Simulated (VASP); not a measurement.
Runs of VASP 6.6.1 on TlCl. It takes space group Pm-3m (No. 221, cubic). Conventional cell: a = 3.834 Å, b = 3.834 Å, c = 3.834 Å, α = 90.00°, β = 90.00°, γ = 90.00°. Tl (site symmetry m-3m) is surrounded by 8 Cl at 3.32 Å. Around Cl (site symmetry m-3m) lie 8 Tl at 3.32 Å. 

| level | spin | k mesh | pressure (GPa) |
| --- | --- | --- | --- |
| r2SCAN | off | 7 × 7 × 7 | (a) |
| SCAN | off | 7 × 7 × 7 | -0.3 |
| r2SCAN | SOC, no magnetisation | 5 × 5 × 5 | -0.1 |
| rSCAN | off | 7 × 7 × 7 | -0.1 |
| SCAN | SOC, no magnetisation | 5 × 5 × 5 | -0.4 |

Alike in all rows: task band structure; potentials or basis VASP PAW PBE potentials, release 64 (Tl_d, Cl); cell as given; cutoff (eV) 520; smearing fermi-dirac 0.05 eV.

Question: Estimate the missing entries.

Answer: (a) 0.0.

Caveats: the PAW data sets were made with another functional, which shifts forces and pressure a little.

Runs at the PBE level aren't shown here.

Timing: 5 timed runs behind this (inputs of 2 atoms) took 1.7 to 8.5 min of wall time each (median 1.8 min), on one MPI rank of Intel Xeon Platinum 8559C (Emerald Rapids). The hosts were shared, so the times are rough.
